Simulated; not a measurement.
PtAu: equation of state with PBE0

Crystal: PtAu.

```
Au Pt
1.0
     1.40965    0.81386    4.75341
    -1.40965    0.81386    4.75341
     0.00000   -1.62772    4.75341
Au Pt
1 1
Cartesian
  0.0000 0.0000 0.0000
  0.0000 0.0000 7.1301
```

The cell comes from a database or a generator and needn't be the stable form of this composition.

```json
{
  "Program": "unnamed code",
  "Task": "equation of state",
  "Functional": "PBE0",
  "Potentials or basis": "built-in PAW",
  "Cutoff": "420 eV",
  "Density cutoff": "1680 eV",
  "k mesh": "6 × 6 × 6",
  "Occupations": "fermi-dirac, width 0.05 eV",
  "Spin": "no spin polarisation"
}
```

| Item | Value |
| --- | --- |
| Equilibrium volume | 16.27 Å³/atom |
| Bulk modulus at fixed shape and positions | 202 GPa |
| Pressure derivative of the bulk modulus | 4.0 (rough: it moves with the points fitted) |

Energy against volume, from the lowest point:
```csv
volume (Å³/atom),energy (meV/atom)
15.379,33.29
15.706,12.96
16.033,1.85
16.360,0.00
16.687,6.38
17.015,19.97
17.342,39.85
```

All runs of the series together: 7.1 min on 2 threads of Intel(R) Xeon(R) Processor @ 2.70GHz, on a shared host.

Caveat: the k mesh is coarse (spacing up to 0.44 Å⁻¹), so the values aren't converged, least of all with exact exchange; the cell was scaled at fixed shape and fractional positions, which overstates the stiffness of a crystal with free parameters, most of all of layers and chains; the PAW data sets were made with another functional, which shifts forces and pressure a little. The run has no spin-orbit coupling, so splittings on Au, Pt are missing.
